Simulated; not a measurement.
# ScB2: the effect of Hubbard term

Crystal: ScB2.

```
Sc B
1.0
     3.15000    0.00000    0.00000
    -1.57500    2.72798    0.00000
     0.00000    0.00000    3.52000
Sc B
1 2
Direct
  0.00000 0.00000 0.00000
  0.66667 0.33333 0.50000
  0.33333 0.66667 0.50000
```

Alike in all runs:

* Program: an electronic-structure code
* Task: band structure
* Functional: PBEsol
* Potentials or basis: built-in PAW
* Cutoff: 420 eV
* Density cutoff: 1680 eV
* k mesh: 10 × 10 × 8
* Occupations: fermi-dirac, width 0.05 eV
* Spin: no spin polarisation
* Path: [["G", "M", "K", "G", "A", "L", "H", "A"], ["L", "M"], ["K", "H"]]
* Points for each segment of the path: 14
* Hubbard projectors: ortho-atomic (the default)
* Double counting: fll (the default)

Question: One run gave: pressure 3.4 GPa. Which Hubbard term did it use?
A. Sc d U = 1 eV
B. Sc d U = 2 eV
C. Sc d U = 8 eV
D. Sc d U = 6 eV
E. Sc d U = 4 eV

Answer: D.

```csv
Hubbard term,pressure (GPa)
none,-4.9
Sc d U = 1 eV,-3.6
Sc d U = 2 eV,-2.3
Sc d U = 3 eV,-1.0
Sc d U = 4 eV,0.4
Sc d U = 5 eV,1.9
Sc d U = 6 eV,3.4
Sc d U = 8 eV,6.7
```

Caveats: the PAW data sets come from PBE, with cores solved anew for the run's functional, which leaves a small shift of forces and pressure; U without spin polarisation on a metal has little footing (some runs); the U is typed as a test and isn't derived for this compound (some runs).

Not every run made on this cell is shown here.

Wall times with 3 atoms in the input: PBEsol band structure, 0.87 s; PBEsol+U band structure (7 runs), 1.2 to 1.5 s each. They ran on 2 threads of AMD EPYC 9R45 (Zen 5). Launch command: `dft run input.yaml --threads 2 --pin off --max-ram 5632MiB --backend cpu --events-out ev --progress --plain --runs-dir out`. This isn't a like-for-like benchmark. The hosts were shared with other jobs. The program was a development build.
